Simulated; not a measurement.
# Strain and the gap of CaZn2P2 (P-3m1)

CaZn2P2 (started from an entry of an open crystallographic database), relaxed with r2SCAN. It is trigonal, P-3m1 (No. 164); a = 4.014 Å, c = 6.811 Å in the conventional setting, 19.01 Å³ an atom. Ca has 6 P at 2.93 Å; Zn has 4 P at 2.42–2.52 Å; P has 4 Zn at 2.42–2.52 Å and 3 Ca at 2.93 Å.

The axes x, y and z are those of this cell:
```xyz
5
Lattice="4.0137 0.0000 0.0000 -2.0069 3.4760 0.0000 0.0000 0.0000 6.8113" Properties=species:S:1:pos:R:3 pbc="T T T"
Ca    0.0000    0.0000    0.0000
Zn    0.0000    2.3173    4.3125
Zn    2.0069    1.1587    2.4988
P     0.0000    2.3173    1.7942
P     2.0069    1.1587    5.0171
```

Unstrained: The PBE gap is indirect, 0.837 eV (Γ to M), below the direct gap of 1.045 eV at Γ. With r2SCAN the valence top lies at Γ and the conduction bottom at M, 1.116 eV higher; the smallest vertical gap, at Γ, is 1.428 eV. HSE06 gives an indirect gap of 1.520 eV, from Γ to M; the least direct gap is 1.935 eV at Γ. Meshes: PBE 12×12×4, r2SCAN 12×12×4, HSE06 6×6×2. Strains are changes of length per length, and xy shears are angles. After each strain the atoms were relaxed again with r2SCAN in this cell and within any symmetry left, so distortions that break it or need a larger cell weren't tested; points keep the names that they have in the unstrained zone. Calculated for a static, non-magnetic cell.

Changes of the least gap in eV (an overlap counts as a negative gap):

| strain | volume change (%) | space group | PBE | r2SCAN | HSE06 | energy rise, r2SCAN (meV/atom) |
| --- | --- | --- | --- | --- | --- | --- |
| uniaxial -5.62 % along y | -5.6 | C2/m | -0.555 | -0.587 | -0.592 | 32.9 |
| epitaxial +3.54 % in the xy plane, free normal strain -1.83 % | +5.2 | P-3m1 | -0.281 | -0.231 | -0.186 | 24.6 |
| xy shear, engineering strain (angle) -0.81 % | 0.0 | P-1 | -0.067 | -0.071 | -0.071 | 0.2 |

Uniaxial -5.62 % along y, other directions held. HSE06: the gap goes from 1.520 to 0.928 eV (-0.592 eV); the M points, equivalent before, split by 610 meV, and the conduction bottom lies at those like (0, 1/2, 0); with r2SCAN the top three valence levels at Γ, grouped 2+1 from the top over 102 meV, become 1+1+1 over 479 meV. Stress change with r2SCAN, compression positive: xx +2.91, yy +10.36, zz +2.35, yz +0.56 GPa.

Epitaxial +3.54 % in the xy plane, free normal strain -1.83 %. HSE06: the gap goes from 1.520 to 1.334 eV (-0.186 eV); with r2SCAN the top three valence levels at Γ, grouped 2+1 from the top over 102 meV, become 1+2 over 102 meV. Stress change with r2SCAN, compression positive: xx -5.38, yy -5.38, zz -0.02 GPa.

Xy shear, engineering strain (angle) -0.81 %. HSE06: the gap goes from 1.520 to 1.449 eV (-0.071 eV); with r2SCAN the top three valence levels at Γ, grouped 2+1 from the top over 102 meV, become 1+1+1 over 125 meV. Stress change with r2SCAN, compression positive: xx 0.00, yy +0.01, zz 0.00, xy +0.49, xz -0.04 GPa.

The meshes of the hybrids are coarse, so their gaps aren't converged to the digits shown.

The splittings at Γ are without spin-orbit coupling, which regroups them where it is of like size.

Wall-clock times with 5 atoms in the input: PBE single point (4 runs), 4 to 15 s each; r2SCAN single point (4 runs), 11 to 40 s each; HSE06 single point (4 runs), 63 to 95 s each. They ran on 4 threads of Arm Neoverse V1. Launch command: `dft run input.yaml --threads 4 --pin off --max-ram 4608MiB --backend cpu --events-out ev --progress --plain --runs-dir out`. The times give a sense of scale, and aren't a controlled comparison. The hosts were shared, and the program was a development build.
